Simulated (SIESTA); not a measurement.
# SiO2 under changes of volume

One of the cells (13.656 Å³/atom); the others are scaled copies at fixed shape and fractional positions:

```
CELL_PARAMETERS angstrom
5.06109 0.00000 0.00000
-2.53054 4.38303 0.00000
0.00000 0.00000 5.54050
ATOMIC_POSITIONS crystal
Si 0.50000 0.00000 0.00000
Si 0.50000 0.50000 0.33333
Si 0.00000 0.50000 0.66667
O 0.41726 0.20863 0.16667
O 0.79137 0.20863 0.83333
O 0.20863 0.41726 0.50000
O 0.58274 0.79137 0.16667
O 0.20863 0.79137 0.83333
O 0.79137 0.58274 0.50000
```

The cell comes from a database or a generator and needn't be the stable form of this composition.

```yaml
Program: SIESTA 5.4.2
Functional: PBEsol
Potentials_or_basis: PseudoDojo 0.4 standard (PBEsol files)
Basis: DZP (energy shift 0.003 Ry)
Grid_cutoff: 800 Ry
Energy_shift: 0.003 Ry
k_mesh: 4 × 4 × 4
Occupations: fermi-dirac, width 0.05 eV
Spin: no spin polarisation
```

| volume (Å³/atom) | energy over the lowest point (meV/atom) | pressure (GPa) | gap on the mesh (eV) | largest force (eV/Å) |
| --- | --- | --- | --- | --- |
| 12.837 | ? | ? | ? | ? |
| 13.110 | 33.50 | 12.7 | 6.04 | 0.845 |
| 13.383 | 15.59 | 8.4 | 5.92 | 0.665 |
| 13.656 | 4.65 | 4.5 | 5.79 | 0.498 |
| 13.929 | 0.00 | 1.0 | 5.65 | 0.343 |
| 14.202 | 1.02 | -2.2 | 5.50 | 0.203 |
| 14.475 | 7.24 | -5.1 | 5.34 | 0.073 |

Q: What does the run at 12.837 Å³/atom give?

A: Energy over the lowest point 59.11 meV/atom; pressure 17.4 GPa; gap on the mesh 6.14 eV; largest force 1.045 eV/Å.

Worked out: A Birch-Murnaghan fit of order 3 (a polynomial in V^(-2/3)) to the other rows has its minimum at 14.01 Å³/atom with B0 = V·E''(V) = 166 GPa and B' = 4.1 at fixed shape and positions, which overstates the stiffness. It gives 59.08 meV/atom at 12.837 Å³/atom, against the run's 59.11, and -dE/dV = 17.4 GPa, against 17.4. A parabola through the other rows of the gap, of slope -4.76 eV per unit of ln V there, extrapolates to 6.15 eV, against the run's 6.14.

Energies are extrapolated to zero smearing.

Caveats: the basis of atomic orbitals isn't converged, which shifts pressures, moduli and gaps; forces of over 1 eV/Å show positions far from the minimum, so gaps and moduli don't describe the material at rest (some runs).

A mesh can miss the band edges.

Run times: 7 timed runs behind this (PBEsol single point; inputs of 9 atoms) took 82 to 91 s of wall time each (median 87 s), on one thread of Arm Neoverse V2. Launch command of the longest: `siesta SiO2.fdf > SiO2.out 2>&1`. The hosts were shared, so the times are rough.
